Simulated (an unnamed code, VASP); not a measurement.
# TiS2 in VASP and in the unnamed code

The input INCAR:

```
SYSTEM = TiS2
PREC = Accurate ; ENCUT = 520
EDIFF = 1E-6 ; ISMEAR = 0
SIGMA = 0.1 ; LREAL = .False.
LASPH = .True. ; NELM = 100
ALGO = Fast ; ISIF = 2
LWAVE = .False. ; LCHARG = .False.
GGA = PE ; NBANDS = 60
```

File KPOINTS:

```
regular mesh
0
Gamma
  6 6 6
  0 0 0
```

The input POSCAR:

```
TiS2
1.0
    0.0000000000      4.9153215599      4.9153215599
    4.9153215599      0.0000000000      4.9153215599
    4.9153215599      4.9153215599      0.0000000000
Ti S
4 8
Direct
    0.1250000000      0.1250000000      0.6250000000
    0.1250000000      0.6250000000      0.1250000000
    0.6250000000      0.1250000000      0.1250000000
    0.1250000000      0.1250000000      0.1250000000
    0.3725289342      0.3725289342      0.3725289342
    0.3675868025      0.8774710658      0.8774710658
    0.8774710658      0.8774710658      0.3675868025
    0.8774710658      0.3675868025      0.8774710658
    0.8774710658      0.8774710658      0.8774710658
    0.8824131975      0.3725289342      0.3725289342
    0.3725289342      0.8824131975      0.3725289342
    0.3725289342      0.3725289342      0.8824131975
```

Input for the unnamed code:

```yaml
crystal:
  lattice:
    - [0.0, 4.9153215599, 4.9153215599]
    - [4.9153215599, 0.0, 4.9153215599]
    - [4.9153215599, 4.9153215599, 0.0]
  atoms:
    - { symbol: Ti, position: [0.125, 0.125, 0.625] }
    - { symbol: Ti, position: [0.125, 0.625, 0.125] }
    - { symbol: Ti, position: [0.625, 0.125, 0.125] }
    - { symbol: Ti, position: [0.125, 0.125, 0.125] }
    - { symbol: S, position: [0.3725289342, 0.3725289342, 0.3725289342] }
    - { symbol: S, position: [0.3675868025, 0.8774710658, 0.8774710658] }
    - { symbol: S, position: [0.8774710658, 0.8774710658, 0.3675868025] }
    - { symbol: S, position: [0.8774710658, 0.3675868025, 0.8774710658] }
    - { symbol: S, position: [0.8774710658, 0.8774710658, 0.8774710658] }
    - { symbol: S, position: [0.8824131975, 0.3725289342, 0.3725289342] }
    - { symbol: S, position: [0.3725289342, 0.8824131975, 0.3725289342] }
    - { symbol: S, position: [0.3725289342, 0.3725289342, 0.8824131975] }
basis:
  ecutwfc: 420
kpoints:
  mp_grid: { grid: [6, 6, 6] }
  band_path:
    path:
      - [[0.0, 0.0, 0.0], [0.5, 0.0, 0.5], [0.625, 0.25, 0.625]]
      - [[0.375, 0.375, 0.75], [0.0, 0.0, 0.0], [0.5, 0.5, 0.5], [0.5, 0.25, 0.75], [0.5, 0.0, 0.5]]
    npoints: 10
hamiltonian:
  xc: pbe
scf:
  occupations: { method: gaussian, width: 0.1 }
  n_extra_bands: 30
output:
  forces: true
  stress: true
  eigenvalues: true
  populations: true
  dos: { projected: true, de: 0.02, nscf_kmesh: { grid: [9, 9, 9] } }
  bader: false
  write_density: true
  write_potential: true
  elf: true
  volumetric_format: npy
```

Measurements of this composition are mostly on another form, of space group No. 164.

Alike in both runs: task single point; functional PBE; k mesh 6 × 6 × 6; occupations gaussian, width 0.1 eV; no spin polarisation.

```csv
,VASP,unnamed code
version,VASP 6.6.1,unnamed code
potentials or method,"VASP PAW PBE potentials, release 64 (Ti_sv, S)","scalar-relativistic, plane waves, PAW"
plane-wave cutoff (eV),520,420
valence electrons in the cell,96,96
```

```csv
,VASP,unnamed code,unnamed code less VASP
gap on the k mesh at the Fermi level (eV),none,none,-
pressure (GPa),-0.1,0.0,+0.06
rms of the force components (eV/Å),0.004,0.002,-0.0023
```

Atom by atom the forces differ by 0.002 eV/Å (rms over components). A gap of «none» marks a metal or a gap that the smearing closes.

How long it took:

|  | VASP | unnamed code |
| --- | --- | --- |
| wall time | not given | 13 s |
| run on | 1 core | 8 threads |
| processor | Intel Xeon Platinum 8488C (Sapphire Rapids) | not recorded |
| launch command | `mpirun -np 1 vasp_std > vasp.out` | `dft run input.yaml --threads 8 --pin off --max-ram 22528MiB --backend cpu --events-out ev --progress --plain --runs-dir out` |

Each time is that of a single run on a shared host, so it is rough. A time includes anything else that the run computed. The unnamed code was a development build. These times show the scale of the cost.
